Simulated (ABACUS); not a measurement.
# Ac (Fm-3m) in ABACUS: a series of runs, part 2 of 2

ABACUS 3.10.1. The steps go on from the part before.

### Step 9. Density of states, revPBE+D3, spin-orbit coupling, no magnetisation

File INPUT:

```
INPUT_PARAMETERS
suffix              Ac
calculation         nscf
basis_type          pw
pseudo_dir          ./
symmetry            0
dft_functional      revpbe
ecutwfc             63.0
pseudo_rcut         10
nspin               4
nbands              42
ks_solver           dav
smearing_method     mp
smearing_sigma      0.00367493
scf_thr             1e-08
scf_nmax            100
mixing_type         broyden
mixing_beta         0.4
noncolin            0
lspinorb            1
vdw_method          d3_0
init_chg            file
pw_diag_thr         1e-07
out_dos             1
dos_sigma           0.05
dos_edelta_ev       0.02
kpar                4
```

File STRU:

```
ATOMIC_SPECIES
Ac 227.0277 Ac.upf

LATTICE_CONSTANT
1.8897261246

LATTICE_VECTORS
0.0000000000 2.6555000000 2.6555000000
2.6555000000 0.0000000000 2.6555000000
2.6555000000 2.6555000000 0.0000000000

ATOMIC_POSITIONS
Cartesian

Ac
0.0
1
0.0000000000 0.0000000000 0.0000000000 1 1 1
```

File KPT:

```
K_POINTS
0
Gamma
7 7 7 0 0 0
```

Potentials or basis: PseudoDojo NC FR 0.4 PBE standard, unnamed-code NC actinides, plane waves.

The run is started by

```sh
OMP_NUM_THREADS=1 mpirun -np 4 abacus > log
```

running log:

```text
[... set-up lines left out ...]
 PW ALGORITHM --------------- ION=   1  ELEC=   1--------------------------------

 k(1/343) Iter steps (avg)=18 threshold=1e-07
 k(2/343) Iter steps (avg)=17 threshold=1e-07
 k(3/343) Iter steps (avg)=18 threshold=1e-07
 k(4/343) Iter steps (avg)=18 threshold=1e-07
 k(5/343) Iter steps (avg)=18 threshold=1e-07
 k(6/343) Iter steps (avg)=17 threshold=1e-07
 k(7/343) Iter steps (avg)=17 threshold=1e-07
 k(8/343) Iter steps (avg)=18 threshold=1e-07
 k(9/343) Iter steps (avg)=24 threshold=1e-07
 k(10/343) Iter steps (avg)=21 threshold=1e-07
[... 66 lines left out ...]
 k(77/343) Iter steps (avg)=18 threshold=1e-07
 k(78/343) Iter steps (avg)=18 threshold=1e-07
 k(79/343) Iter steps (avg)=18 threshold=1e-07
 k(80/343) Iter steps (avg)=18 threshold=1e-07
 k(81/343) Iter steps (avg)=18 threshold=1e-07
 k(82/343) Iter steps (avg)=18 threshold=1e-07
 k(83/343) Iter steps (avg)=18 threshold=1e-07
 k(84/343) Iter steps (avg)=18 threshold=1e-07
 k(85/343) Iter steps (avg)=20 threshold=1e-07
 k(86/343) Iter steps (avg)=20 threshold=1e-07
[... levels at 86 k points of this process ...]

total magnetism (Bohr mag/cell)	0.00000	0.00000	-0.000126849
       absolute magnetism (Bohr mag/cell) = 0.000783613

 Density error is 0.00000000000
                          Error Threshold = 1.00000000000e-07
----------------------------------------------------------
     Energy           Rydberg                 eV
----------------------------------------------------------
 E_KohnSham     -311.3107211387      -4235.5996559752
 E_KS(sigma->0) -311.3107034324      -4235.5994150682
 E_Harris       -311.3107211387      -4235.5996559752
 E_band         -41.9099444635       -570.2140475676
 E_one_elec     -145.2364340223      -1976.0430599045
 E_Hartree      69.1661333290        941.0535219016
 E_xc           -33.7363132734       -459.0060900312
 E_Ewald        -201.4604020961      -2741.0093898774
 E_entropy(-TS) -0.0000531190        -0.0007227210
 E_descf        0.0000000000         0.0000000000
 E_vdwD3        -0.0436519569        -0.5939153427
 E_exx          0.0000000000         0.0000000000
 E_Fermi        1.1792686504         16.0447731186
----------------------------------------------------------

 charge density convergence is achieved
 final etot is -4235.5996560 eV
 EFERMI = 16.044773119 eV

 STATE ENERGY(eV) AND OCCUPATIONS    NSPIN == 4
 1/86 kpoint (Cartesian) = 0.0000 0.0000 0.0000 (2109 pws)
       1       -61.7320     0.00291545
       2       -61.7320     0.00291545
       3       -61.7319     0.00291545
       4       -61.7319     0.00291545
       5       -55.5655     0.00291545
       6       -55.5655     0.00291545
[... 34 lines left out ...]
      41        22.9927   -1.58157e-88
      42        22.9927   -1.58157e-88

 2/86 kpoint (Cartesian) = -0.026898 0.026898 0.026898 (2118 pws)
       1       -61.7320     0.00291545
       2       -61.7319     0.00291545
       3       -61.7319     0.00291545
       4       -61.7319     0.00291545
       5       -55.5655     0.00291545
       6       -55.5655     0.00291545
[... 34 lines left out ...]
      41        23.0837   -1.60229e-88
      42        23.0837   -1.60229e-88

 3/86 kpoint (Cartesian) = -0.053797 0.053797 0.053797 (2127 pws)
       1       -61.7319     0.00291545
       2       -61.7319     0.00291545
       3       -61.7317     0.00291545
       4       -61.7317     0.00291545
       5       -55.5655     0.00291545
       6       -55.5655     0.00291545
[... 34 lines left out ...]
      41        23.3677   -1.66694e-88
      42        23.3678   -1.66695e-88

 4/86 kpoint (Cartesian) = -0.080695 0.080695 0.080695 (2129 pws)
       1       -61.7319     0.00291545
       2       -61.7319     0.00291545
       3       -61.7316     0.00291545
       4       -61.7316     0.00291545
       5       -55.5655     0.00291545
       6       -55.5655     0.00291545
[... 34 lines left out ...]
      41        23.5314   -1.70420e-88
      42        23.5314   -1.70421e-88

 5/86 kpoint (Cartesian) = -0.10759 0.10759 0.10759 (2129 pws)
       1       -61.7319     0.00291545
       2       -61.7319     0.00291545
       3       -61.7316     0.00291545
       4       -61.7316     0.00291545
       5       -55.5655     0.00291545
       6       -55.5655     0.00291545
[... 34 lines left out ...]
      41        23.5314   -1.70420e-88
      42        23.5314   -1.70421e-88

 6/86 kpoint (Cartesian) = -0.13449 0.13449 0.13449 (2127 pws)
       1       -61.7319     0.00291545
       2       -61.7319     0.00291545
       3       -61.7317     0.00291545
       4       -61.7317     0.00291545
       5       -55.5655     0.00291545
       6       -55.5655     0.00291545
[... 34 lines left out ...]
      41        23.3677   -1.66695e-88
      42        23.3678   -1.66695e-88

[... levels at 80 further k points ...]

 --------------------------------------------
 !FINAL_ETOT_IS -4235.599655975177 eV
 --------------------------------------------

                   minimal energy is (eV) = -62.16302823659606
                   maximal energy is (eV) = 24.90807910491604

 OUTPUT DOS FILE IN: OUT.Ac/DOS1
                    min state energy (eV) = -62.16302823659606
                    max state energy (eV) = 24.90807910491604
               delta energy interval (eV) = 0.02000000000000000
                          number of bands = 42
                        sum up the states = 42.00000000000018
 Fermi energy is 1.179268650428989 Rydberg
```

Run time: 1.8 min. Hardware: 4 MPI ranks of Intel Xeon 6975P-C (Granite Rapids), shared host; peak memory 1.4 GiB.

What came out:

| Property | Result |
| --- | --- |
| Band gap on the k mesh | none (metal or under the smearing width) |

States per cell in windows of 1 eV (zero at the Fermi level; states under -8 eV left out):
| from (eV) | total |
| --- | --- |
| -8.0 | 0.00 |
| -7.0 | 0.00 |
| -6.0 | 0.00 |
| -5.0 | 0.01 |
| -4.0 | 0.08 |
| -3.0 | 0.39 |
| -2.0 | 1.25 |
| -1.0 | 1.25 |
| 0.0 | 1.19 |
| 1.0 | 1.70 |
| 2.0 | 1.47 |
| 3.0 | 2.24 |
| 4.0 | 3.32 |
| 5.0 | 2.30 |

Caveat: the density is read from an earlier self-consistent run, whose mesh may be coarse.
